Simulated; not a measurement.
## BP with carbon replacing B, one structure, two calculations

Cell: a supercell of BP (zinc blende type, F-43m) built from a COD entry, with the ions relaxed around the defect (PBE).

```cif
data_B26P27C
_symmetry_space_group_name_H-M 'F-43m'
_symmetry_Int_Tables_number 216
_cell_length_a 13.6140
_cell_length_b 13.6140
_cell_length_c 13.6140
_cell_angle_alpha 90.000
_cell_angle_beta 90.000
_cell_angle_gamma 90.000
loop_
_atom_site_label
_atom_site_type_symbol
_atom_site_symmetry_multiplicity
_atom_site_Wyckoff_symbol
_atom_site_fract_x
_atom_site_fract_y
_atom_site_fract_z
C C 4 a 0.0000 0.0000 0.0000
B2 B 48 h 0.1660 0.0008 0.1660
B5 B 16 e 0.3334 0.8334 0.1666
B9 B 16 e 0.6667 0.6667 0.3333
B15 B 24 f 0.5000 0.6667 0.5000
P28 P 16 e 0.0826 0.9174 0.0826
P29 P 24 g 0.2500 0.9162 0.2500
P33 P 48 h 0.5834 0.7499 0.4166
P41 P 16 e 0.4167 0.5833 0.4167
P54 P 4 c 0.7500 0.2500 0.7500
```

One atom of each set is listed; the run and its k-mesh use a cell of 54 atoms with edges of 9.63, 9.63, 9.63 Å.

First run. The numbers come from a DFT calculation (PBE, plane waves and PAW, scalar-relativistic, collinear spin, 420 eV cutoff, Γ-centred 3×3×3 k-points, Fermi–Dirac smearing 0.01 eV). Start moments as typed (μB): 1 on each C, none on the rest.

```tsv
site	V_zz (10²¹ V/m²)	η	m (μB)
C	0.00	–	0.01
B2	0.20	0.53	0.00
B9	-0.043	0.00	0.00
P28	7.44	0.00	0.00
P29	1.03	0.55	0.00
P33	-0.19	0.33	0.00
P41	0.046	0.00	0.00
```

Second run. The same atoms and settings, except that the functional is r2SCAN and the cutoff is 500 eV.

(1) Given the first result, estimate the second.

## Answers

(1) 

| site | V_zz | η | change of V_zz | m (μB) |
| --- | --- | --- | --- | --- |
| C | 0.00 | – | 0.00 | 0.02 |
| B2 | 0.20 | 0.55 | 0.00 | 0.00 |
| B9 | -0.043 | 0.00 | 0.00 | 0.00 |
| P28 | 7.58 | 0.00 | +0.14 | 0.01 |
| P29 | 1.03 | 0.55 | 0.00 | 0.00 |
| P33 | -0.20 | 0.37 | -0.01 | 0.00 |
| P41 | 0.045 | 0.00 | 0.00 | 0.00 |

The largest change of V_zz is on P28, from 7.44 to 7.58. In per cent, |V_zz| changes by +2 on P (all sites that start above 2). Other sites with |V_zz| of 0.02 or less aren't listed. The absolute magnetisation of the cell goes from 0.2 to 0.3 μB.

The defect repeats with the cell of 54 atoms, so it feels its images: sites between two images don't show the values beside a lone defect, and zeros or small values of η there can come from the images' arrangement. The relaxation keeps the site symmetry -43m of the start, so the impurity can't leave its site; a distortion that would localise the partly filled state isn't explored. The defect cell has no gap above 0.1 eV on its mesh, so the values can hang on the smearing and the k-mesh. The run lost most of its start moments on C; a state with other moments may lie lower.
For the second run: The program didn't check the stability of this electronic state in full, so a lower one may lie near.

Time and hardware: of two timed runs behind this (inputs of 54 atoms), the shorter took 2.3 min of wall time and the longer 2.5 min, on 4 threads of Arm Neoverse V2. Launch command: `dft run input.yaml --threads 4 --pin off --max-ram 8192MiB --backend cpu --events-out ev --progress --plain --runs-dir out`. The hosts were shared, so the times are rough. The program was a development build.
